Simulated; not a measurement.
Write the native input for the program that does the following.

```yaml
Task: band structure
Functional: r2SCAN
Potentials_or_basis: all-electron LAPW, scalar-relativistic
Cutoff: 318 eV (chosen from the basis error)
Basis_error_allowed: 0.002 eV/atom
k_mesh: 7 × 7 × 6
Occupations: fermi-dirac, width 0.05 eV
Spin: no spin polarisation
```

The system is SnO.

```
Sn O
1.0
     3.81370    0.00000    0.00000
     0.00000    3.81370    0.00000
     0.00000    0.00000    4.88691
Sn O
2 2
Direct
  0.50000 0.00000 0.76463
  0.00000 0.50000 0.23537
  0.00000 0.00000 0.00000
  0.50000 0.50000 0.00000
```

The cell is a database's computed one.

One way to write it, as run:

input.yaml

```yaml
crystal:
  lattice:
    - [3.81369522, 0.0, 0.0]
    - [0.0, 3.81369522, 0.0]
    - [0.0, 0.0, 4.8869133]
  atoms:
    - { symbol: Sn, position: [0.5, 0.0, 0.76462614] }
    - { symbol: Sn, position: [0.0, 0.5, 0.23537386] }
    - { symbol: O, position: [0.0, 0.0, 0.0] }
    - { symbol: O, position: [0.5, 0.5, 0.0] }
kpoints:
  mp_grid: { grid: [7, 7, 6] }
  band_path:
    path:
      - [0.0, 0.0, 0.0]
      - [0.0, 0.5, 0.0]
      - [0.5, 0.5, 0.0]
      - [0.0, 0.0, 0.0]
      - [0.0, 0.0, 0.5]
      - [0.0, 0.5, 0.5]
      - [0.5, 0.5, 0.5]
      - [0.0, 0.0, 0.5]
    npoints: 10
scf:
  occupations: { method: fermi_dirac, width: 0.05 }
hamiltonian:
  xc: r2scan
  pseudopotentials: { kind: all_electron, lapw: { basis_error: 0.002 } }
output:
  forces: true
  stress: true
  eigenvalues: true
```

Potentials or basis: all-electron LAPW, scalar-relativistic.

Run with:

```sh
$ dft run input.yaml --threads 2 --pin off --max-ram 8192MiB --backend cpu --events-out ev --progress --plain --runs-dir out
```

Results of the run:

The pressure is -0.4 GPa. The largest force is 0.131 eV/Å, the band gap on the k mesh is 0.50 eV, indirect (least direct gap 2.41 eV) and the band gap along the path is 0.28 eV, indirect (least direct gap 2.37 eV).

Caveat: spin-orbit coupling is left out, which moves the levels of the heavy elements; the mesh misses the band edges, which the band path finds closer together.

Wall time 32 s on 2 threads of Arm Neoverse V2, on a shared host, peak memory 0.58 GiB.
